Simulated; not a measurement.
Set up this calculation, as the native input.

- Task: single point
- Functional: PBE
- Potentials or basis: built-in PAW
- Cutoff: 420 eV (not typed: the program's choice for these potentials)
- k mesh: 6 × 6 × 6
- Occupations: fermi-dirac, width 0.05 eV
- Spin: collinear spin, ferromagnetic start
- Starting moments: [2.5, 0.0, 0.0, 0.0] μB

YbSn3:

```
Yb Sn
1.0
     4.86100    0.00000    0.00000
     0.00000    4.86100    0.00000
     0.00000    0.00000    4.86100
Yb Sn
1 3
Cartesian
  0.0000 0.0000 0.0000
  2.4305 2.4305 0.0000
  2.4305 0.0000 2.4305
  0.0000 2.4305 2.4305
```

The input as run:

input.yaml

```yaml
crystal:
  lattice:
    - [4.861, 0.0, 0.0]
    - [0.0, 4.861, 0.0]
    - [0.0, 0.0, 4.861]
  atoms:
    - { symbol: Yb, position: [0.0, 0.0, 0.0], spin: 2.5 }
    - { symbol: Sn, position: [0.5, 0.5, 0.0] }
    - { symbol: Sn, position: [0.5, 0.0, 0.5] }
    - { symbol: Sn, position: [0.0, 0.5, 0.5] }
hamiltonian:
  xc: pbe
  pseudopotentials: { kind: paw }
magnetization:
  spin_polarized: true
kpoints:
  mp_grid: { grid: [6, 6, 6] }
scf:
  occupations: { method: fermi_dirac, width: 0.05 }
output:
  forces: true
  stress: true
  eigenvalues: true
```

Potentials or basis: built-in PAW.

The run is started by

```sh
$ dft run input.yaml --threads 2 --pin off --max-ram 5120MiB --backend cpu --events-out ev --progress --plain --runs-dir out
```

Results of the run:

| Item | Value |
| --- | --- |
| Pressure | -3.3 GPa |
| Band gap on the k mesh | none (metal or under the smearing width) |
| Net moment | 0.00 μB per cell |
| Absolute moment | 0.00 μB per cell |

Caveat: spin-orbit coupling is left out, which moves the levels of the heavy elements; without U or exact exchange the f levels are misplaced, which can shift volumes; the starting moments weren't kept.

Wall time 9.3 s on 2 threads of Arm Neoverse V2, with other jobs on the host, peak memory 0.49 GiB.
